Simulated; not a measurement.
**How the functional moves the response of SrCd (Pm-3m) (PBEsol, r²SCAN)**

```xyz
2
Lattice="3.9799 0.0000 0.0000 0.0000 3.9799 0.0000 0.0000 0.0000 3.9799" Properties=species:S:1:pos:R:3 pbc="T T T"
Sr    1.9900    1.9900    1.9900
Cd    0.0000    0.0000    0.0000
```

This cell (31.52 Å³ an atom) was relaxed by PAW under PBEsol, and each functional gets its own cell relaxed so. Quantity: elastic moduli (Hill averages, relaxed ions; θ_D from sound speeds over directions).

Runs: (1) PBEsol, all-electron LAPW, scalar-relativistic; k mesh 10×10×10, strains of ±0.005, Fermi-Dirac smearing of 0.050 eV, basis error target 0.5 meV/atom. (2) r²SCAN, all-electron LAPW, scalar-relativistic; k mesh 10×10×10, strains of ±0.008, Fermi-Dirac smearing of 0.100 eV, basis error target 1 meV/atom.

Under PBEsol: B = 27.7 GPa, G = 18.5 GPa, C11 = 46.4 GPa, C44 = 22.2 GPa, ν = 0.227, θ_D = 195 K.

Q: Which way does r²SCAN move the volume, and by how much?

A: a = 4.044 Å, 33.06 Å³ an atom: 4.9 % larger.

Q: What does r²SCAN give for these quantities?

A: 

```
quantity    PBEsol    r²SCAN  change
       B  27.7 GPa  26.9 GPa    -3 %
       G  18.5 GPa  17.3 GPa    -6 %
     C11  46.4 GPa  43.7 GPa    -6 %
     C44  22.2 GPa  21.4 GPa    -3 %
       ν     0.227     0.235    +3 %
     θ_D     195 K     190 K    -2 %
```

Limits of these numbers: responses of metals move with mesh and smearing.

Wall time of the runs with 2 atoms in the input: r2SCAN elastic-constant run, 2.1 min on one thread of Intel Xeon Platinum 8488C (Sapphire Rapids); PBEsol elastic-constant run, 2.8 min on one thread of Intel Xeon 6975P-C (Granite Rapids). Each time covers all that its run computed. The hosts were shared, and the program was a development build.
